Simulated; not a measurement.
**What DFT gives for Lu$_{2}$Si$_{2}$O$_{7}$**

```yaml
crystal:
  lattice:
    - [3.38194, 4.41873, 0.00000]
    - [3.38194, -4.41873, 0.00000]
    - [0.97900, 0.00000, -4.60981]
  atoms:
    - { symbol: Lu, position: [0.30718, 0.69282, 0.00000] }
    - { symbol: Lu, position: [0.69282, 0.30718, 0.00000] }
    - { symbol: Si, position: [0.21960, 0.21960, 0.58790] }
    - { symbol: Si, position: [0.78040, 0.78040, 0.41210] }
    - { symbol: O, position: [0.00000, 0.00000, 0.50000] }
    - { symbol: O, position: [0.38320, 0.38320, 0.28440] }
    - { symbol: O, position: [0.61680, 0.61680, 0.71560] }
    - { symbol: O, position: [0.38770, 0.08570, 0.78000] }
    - { symbol: O, position: [0.91430, 0.61230, 0.22000] }
    - { symbol: O, position: [0.61230, 0.91430, 0.22000] }
    - { symbol: O, position: [0.08570, 0.38770, 0.78000] }
```

Level: PBE, no spin polarisation; 420 eV; 5×5×6 Γ-centred mesh; fermi-dirac occupations (width 0.1 eV); the program, fixed geometry.

- Electronic structure: The gap is 4.77 eV, direct at the points sampled.
- Stress: The pressure is 5.5 GPa (compression positive), so with the atoms held at these fractions the cell would first expand.
- Forces: The largest is on O6 (and as large on other atoms): 0.51 eV/Å, components (0.27, 0.00, 0.43). It makes 178° with the line to a nearest neighbour, Si3 at 1.62 Å, pointing away from it.
- Band edges: Within 0.7 eV of the edges, the states project mainly on O p (86 %) below the gap and on Lu s (46 %), Lu d (21 %) and O s (16 %) above it.
- Formation energy: -3.18 eV an atom against the elements' usual phases (free molecules for gases, crystals otherwise, with no correction for O₂ or N₂), so it is bound against them; other compounds may still compete. Relaxing would lower it.

Timing: the run behind this (11 atoms in its input) took 27 s of wall time on one thread (processor not recorded). The program was a development build.
